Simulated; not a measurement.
# Pa (I4/mmm): reference runs

Reference runs on Pa: the cell as given and a disturbed copy.

All numbers are computed with an electronic-structure code; they aren't measurements. Logs are shortened: lines on timing, memory, paths and dates and some standing lists are left out, and cuts for length are marked.

### 1 Starting point

The structure is tetragonal, space group I4/mmm (No. 139). Conventional cell: a = 3.925 Å, b = 3.925 Å, c = 3.238 Å, α = 90.00°, β = 90.00°, γ = 90.00°. Pa (site symmetry 4/mmm) has 10 Pa at 3.21 to 3.24 Å as nearest neighbours.

### 2 Single point, PBEsol

File input.yaml:

```yaml
crystal:
  lattice:
    - [-1.9625, 1.9625, 1.619]
    - [1.9625, -1.9625, 1.619]
    - [1.9625, 1.9625, -1.619]
  atoms:
    - { symbol: Pa, position: [0.0, 0.0, 0.0] }
kpoints:
  mp_grid: { grid: [11, 11, 11] }
scf:
  occupations: { method: fermi_dirac, width: 0.05 }
hamiltonian:
  xc: pbesol
  pseudopotentials: { kind: all_electron, lapw: { basis_error: 0.001 } }
output:
  forces: true
  stress: true
  eigenvalues: true
  populations: true
```

Potentials or basis: all-electron LAPW, scalar-relativistic.

The run is started by

```console
$ dft run input.yaml --threads 2 --pin off --max-ram 6144MiB --backend cpu --events-out ev --progress --plain --runs-dir out
```

The log of the run:

```text
Warning: RAYON_NUM_THREADS=2 ignored (pool sized by the plan → 2); use --threads N
Pa: projections on atomic orbitals take those of the free atom 1s2 2s2 2p6 3s2 3p6 3d10 4s2 4p6 4d10 4f14 5s2 5p6 5d10 5f2 6s2 6p6 6d1 7s2, of charge +0.00 (hamiltonian.pseudopotentials.projection_atoms)
LAPW: plane waves up to 7.364 Å⁻¹, error target 1.0e-3 eV per atom; small_component_spin mean_spin; Pa in spheres of 1.607 Å, 31 of its electrons in bands, Dirac shells [] (how accurate: hamiltonian.pseudopotentials.lapw.basis_error, Limitations)
band count auto-derived: 25 (N_el = 31.0; filled up to band 16; 20 by the electrons, moments and atoms)
Engine: dft, aarch64-unknown-linux-gnu
Pseudopotentials: kind: all_electron
Pseudopotential: Pa, LAPW, valence charge 31, lapw/all_electron/scalar/gaussian/Pa, Koelling and Harmon's equation, gaussian nucleus
Functional definition: PBEsol
  exchange = pbesol_x
  correlation = pbesol_c
Crystal: 1 atoms, lattice volume = 24.942 Å³
Basis set: ecut = 206.63455245666552 eV, 167 PW (Γ), exchange–correlation at level 2
Bands: 25, of which v1, the nominal top of the filled ones, is band 16 counted from 1 (15 counted from 0)
Symmetry: 16 space group operations
Space group: I4/mmm (ITA 139), of the structure as read, at distance tolerance 2.9e-5 Å
k-points: 126 of 1331
Non-local potential: Pa, projectors of the file, none
Initial density: superposition of atomic densities (chi_scale 0.1, normalization cell)
Initial wavefunctions: plane waves of lowest kinetic energy (no species holds an atomic orbital)
Functional: x = pbesol(κ = 0.804, μ = 0.12345679012345678), c = pbesol(β = 0.046)
iter 1 solved again at ethr=9.95e-4 eV; its pass at ethr=1.00e-1 eV (dr2=3.08e-1 eV) is discarded
SCF iter   1: F=—  HF=-739719.922380 eV  |F-HF|=—  |Δ(HF+E_count)|=         —  Δρ=3.93e-2  dr2=3.09e-1  ethr=9.95e-4  ⟨swp⟩=2.2  Hψ=19302  notcnv=0
preconditioner: auto → Kerker (q_TF=auto, 2.829 Å⁻¹)  [metal: Δε(μ)=0.005 eV  Ē_g=14.392 eV  σ=0.050 eV  W_gap=0.03  n_scr=12 (ndim 8)  ℏωp=24.7 eV  f_vac=0.000  D(μ)=1.60/eV (n_scr^D=16)]
iter 2 solved again at ethr=8.79e-5 eV; its pass at ethr=9.95e-4 eV (dr2=2.73e-2 eV) is discarded
SCF iter   2: F=—  HF=-739717.846926 eV  |F-HF|=—  |Δ(HF+E_count)|=    2.08e0  Δρ=9.63e-3  dr2=2.73e-2  ethr=8.79e-5  ⟨swp⟩=2.0  Hψ=16600  notcnv=0
SCF iter   3: F=—  HF=-739717.664545 eV  |F-HF|=—  |Δ(HF+E_count)|=   1.82e-1  Δρ=1.01e-2  dr2=2.57e-2  ethr=8.79e-5  ⟨swp⟩=2.8  Hψ=10259  notcnv=0
SCF iter   4: F=—  HF=-739717.648717 eV  |F-HF|=—  |Δ(HF+E_count)|=         —  Δρ=3.66e-3  dr2=4.09e-3  ethr=8.30e-5  ⟨swp⟩=2.0  Hψ=8968  notcnv=0
the basis was enlarged: its passes take 251.0 KiB over the memory plan, 2 of 2 planned eigensolver slots
SCF iter   5: F=—  HF=-739717.645038 eV  |F-HF|=—  |Δ(HF+E_count)|=   3.68e-3  Δρ=2.44e-3  dr2=1.74e-3  ethr=1.32e-5  ⟨swp⟩=2.0  Hψ=8986  notcnv=0
SCF iter   6: F=—  HF=-739717.644624 eV  |F-HF|=—  |Δ(HF+E_count)|=   4.14e-4  Δρ=1.44e-3  dr2=6.03e-4  ethr=5.62e-6  ⟨swp⟩=2.0  Hψ=8970  notcnv=0
SCF iter   7: F=—  HF=-739717.644043 eV  |F-HF|=—  |Δ(HF+E_count)|=   5.81e-4  Δρ=4.56e-4  dr2=6.86e-5  ethr=1.94e-6  ⟨swp⟩=2.0  Hψ=8963  notcnv=0
SCF iter   8: F=—  HF=-739717.643953 eV  |F-HF|=—  |Δ(HF+E_count)|=   8.99e-5  Δρ=6.89e-5  dr2=1.77e-6  ethr=2.21e-7  ⟨swp⟩=2.0  Hψ=8974  notcnv=0
SCF iter   9: F=—  HF=-739717.643953 eV  |F-HF|=—  |Δ(HF+E_count)|=   2.51e-7  Δρ=1.17e-5  dr2=4.23e-8  ethr=5.70e-9  ⟨swp⟩=2.0  Hψ=8976  notcnv=0
SCF iter  10: F=-739717.643953 eV  HF=-739717.643953 eV  |F-HF|=1.11e-8  |Δ(HF+E_count)|=   1.30e-7  Δρ=2.25e-6  dr2=1.12e-9  ethr=1.36e-10  ⟨swp⟩=2.0  Hψ=8976  notcnv=0
SCF 1 converged in 10 iterations: F = -739717.643953 eV  dr2 = 1.12e-9
SCF converged after 10 iterations
Free energy (F): -739717.643953 eV
Harris-Foulkes:  -739717.643953 eV  (|F-HF|=1.11e-8)
Internal energy: -739717.623426 eV  (E = F + TS)
E sigma→0 (E₀):  -739717.633690 eV
Entropy (-TS):   -0.020526 eV (-20.526 meV/atom)
Fermi energy:    26.748266 eV
--- Per-component energies (eV) ---
  E_band       = -2014.532260
  E_kinetic    = 887477.792078
  E_xc         = -12507.293067
  E_electrostatic = -1614688.122438  (all electrons and nuclei)
  E_smearing   = -0.020526  (= −TS)
  E_closure    = 0.000000  (closes the sum)
  E_atoms      = -739708.472769  (free atoms, spherical and without spin; not in F)
  Σ components = -739717.643953   (vs F -739717.643953, Δ=0.00e0)
  Basis errors (estimates in eV, not in F): energy 1.5e-4 per atom: plane waves 1.2e-4 (6.3e-5 summed), levels above the bands 6.6e-57, relativity 2.9e-8, radial functions 3.2e-5, core shells 4.0e-8; eigenvalues (radial functions only) 5.1e-7; not estimated: angular momenta, meshes, grids; target (lapw.basis_error) 1.0e-3; muffin-tin radii Pa 1.607 Å
--- Forces (eV/Å), atoms counted from 1 ---
  atom   1  Pa    -0.00000000     0.00000000     0.00000000
  max |Σ_I F_I| component: 6.41e-31 eV/Å
--- Stress (GPa, compression-positive) ---
       -4.987704       0.000000       0.000000
        0.000000      -4.987704      -0.000000
        0.000000      -0.000000      -8.084486
  P = ⅓ Tr σ = -6.0200 GPa (-60.200 kbar)
--- Band table (eV; the first three rows and the last of 126) ---
  k-point 0: bands = ["-264.4106", "-167.0638", "-167.0638", "-167.0161", "-63.2780", "-63.2409", "-63.2271", "-63.2271", "-63.2133", "-15.1820", "10.1953", "10.1953", "10.6439", "22.0883", "26.3952", "26.3952", "26.6023", "27.3258", "28.6085", "28.6085", "29.5147", "29.5244", "29.6148", "29.9007", "29.9007"]
  k-point 1: bands = ["-264.4106", "-167.0638", "-167.0638", "-167.0161", "-63.2780", "-63.2407", "-63.2272", "-63.2268", "-63.2134", "-15.1507", "9.7996", "10.2142", "10.5731", "22.5511", "26.1362", "26.3828", "26.9740", "27.3520", "28.5974", "28.6141", "28.9220", "29.5562", "29.5714", "29.8055", "30.9323"]
  k-point 2: bands = ["-264.4106", "-167.0638", "-167.0638", "-167.0161", "-63.2782", "-63.2401", "-63.2272", "-63.2260", "-63.2135", "-15.0655", "8.8640", "10.2650", "10.3880", "23.4301", "26.1423", "26.3516", "27.4013", "27.4300", "28.4179", "28.5957", "28.8742", "29.5517", "29.5533", "29.6662", "32.5034"]
  k-point 125: bands = ["-264.4106", "-167.0638", "-167.0638", "-167.0161", "-63.2798", "-63.2355", "-63.2237", "-63.2237", "-63.2145", "-14.4297", "7.3936", "7.4279", "8.9687", "22.8871", "23.4716", "27.2482", "27.8377", "27.8608", "28.1176", "28.9792", "29.0343", "29.1253", "36.3478", "36.4866", "36.6371"]
--- Löwdin populations: 1 site ---
  site symbol       q [e]
     0     Pa     90.9926
  spilling = 0.000082 (of n_electrons = 91.000000)
```

populations.tsv:

```text
# site	symbol	l	j	q
# orbitals = lowdin
# n_electrons = 91.000000
# spilling = 0.000082
# projection_atom_Pa: 1s2 2s2 2p6 3s2 3p6 3d10 4s2 4p6 4d10 4f14 5s2 5p6 5d10 5f2 6s2 6p6 6d1 7s2
0	Pa	0_1S	-	2.000000
0	Pa	0_2S	-	1.999987
0	Pa	0_3S	-	1.999837
0	Pa	0_4S	-	1.998589
0	Pa	0_5S	-	1.987542
0	Pa	0_6S	-	1.850075
0	Pa	0_7S	-	0.486973
0	Pa	1_2P	-	6.000000
0	Pa	1_3P	-	5.999998
0	Pa	1_4P	-	5.999916
0	Pa	1_5P	-	5.996220
0	Pa	1_6P	-	5.713657
0	Pa	2_3D	-	10.000000
0	Pa	2_4D	-	9.999994
0	Pa	2_5D	-	9.997072
0	Pa	2_6D	-	3.258320
0	Pa	3_4F	-	13.999998
0	Pa	3_5F	-	1.704396
```

It took 12 s on 2 threads of Arm Neoverse V1, shared host; peak memory 0.35 GiB.

What came out:

* Free energy: -739717.6440 eV
* Pressure: -6.0 GPa
* Band gap on the k mesh: none (metal or under the smearing width)

Stress tensor (GPa, compression positive):
```
-4.99  0.00  0.00
 0.00 -4.99  0.00
 0.00  0.00 -8.08
```

Caveat: an open f shell can end in a state above the lowest; spin-orbit coupling is left out, which moves the levels of the heavy elements.

### 3 Single point, PBEsol (cell strained at random at fixed volume)

input.yaml, as its differences from that of step 2:

```diff
@@ -2,7 +2,7 @@
   lattice:
-    - [-1.9625, 1.9625, 1.619]
-    - [1.9625, -1.9625, 1.619]
-    - [1.9625, 1.9625, -1.619]
+    - [-1.948814, 1.897004, 1.57386]
+    - [1.978051, -1.980374, 1.710358]
+    - [1.945504, 1.977064, -1.674919]
   atoms:
-    - { symbol: Pa, position: [0.0, 0.0, 0.0] }
+    - { symbol: Pa, position: [-0.02987, -0.03501, -0.031584] }
 kpoints:
```

Potentials or basis: all-electron LAPW, scalar-relativistic.

The run is started by

```console
$ dft run input.yaml --threads 2 --pin off --max-ram 6144MiB --backend cpu --events-out ev --progress --plain --runs-dir out
```

It took 55 s on 2 threads of Arm Neoverse V1, shared host; peak memory 0.91 GiB.

The run converged. Its results:

| Item | Value |
| --- | --- |
| Free energy | -739717.6196 eV |
| Pressure | -5.8 GPa |
| Band gap on the k mesh | none (metal or under the smearing width) |

Stress tensor (GPa, compression positive):
```
-3.31 -0.13 -1.30
-0.13 -4.30  3.13
-1.30  3.13 -9.76
```

Levels at points of the mesh, in eV from the Fermi level:
```tsv
k point	band 12	band 13	band 14	band 15	band 16	band 17	band 18	band 19
(0.00, 0.00, 0.00)	-16.51	-16.13	-4.66	-0.36	-0.30	-0.04	0.50	1.86
```

Caveat: an open f shell can end in a state above the lowest; spin-orbit coupling is left out, which moves the levels of the heavy elements.
